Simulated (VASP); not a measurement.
The system is RbCl.

```
CELL_PARAMETERS angstrom
3.93597 0.00000 0.00000
0.00000 3.93597 0.00000
0.00000 0.00000 3.93597
ATOMIC_POSITIONS crystal
Rb 0.00000 0.00000 0.00000
Cl 0.50000 0.50000 0.50000
```

Measurements of this composition are mostly on another form, of space group No. 225.

Base run:

| Property | Result |
| --- | --- |
| Program | VASP 6.6.1 |
| Functional | PBEsol |
| Potentials or basis | VASP PAW PBE potentials, release 64 (Rb_sv, Cl) |
| Cutoff | 520 eV |
| k mesh | 7 × 7 × 7 |
| Occupations | fermi-dirac, width 0.05 eV |
| Spin | no spin polarisation |

Its results: band gap on the k mesh 4.79 eV, indirect (least direct gap 4.87 eV).

Task: After a change of settings the same cell gave: band gap on the k mesh 5.32 eV, indirect (least direct gap 5.39 eV). Which change was it?
A. functional from PBEsol to SCAN; further incar settings from ALGO = Fast; EDIFF = 1e-06; NBANDS = 15 to ALGO = Normal; EDIFF = 1e-06; NBANDS = 15
B. functional from PBEsol to RPBE
C. functional from PBEsol to AM05
D. functional from PBEsol to r2SCAN; further incar settings from ALGO = Fast; EDIFF = 1e-06; NBANDS = 15 to ALGO = Normal; EDIFF = 1e-06; NBANDS = 15

Result: B.

Timing: 11 timed runs behind this (inputs of 2 atoms) took 37 s to 2.1 min of wall time each (median 39 s), on one MPI rank of Intel Xeon 6975P-C (Granite Rapids). For example: PBEsol band structure, 39 s; PBE band structure, 39 s; RPBE band structure, 39 s; SCAN band structure, 2.1 min. Each time covers all that its run computed. The hosts were shared, so the times are rough.
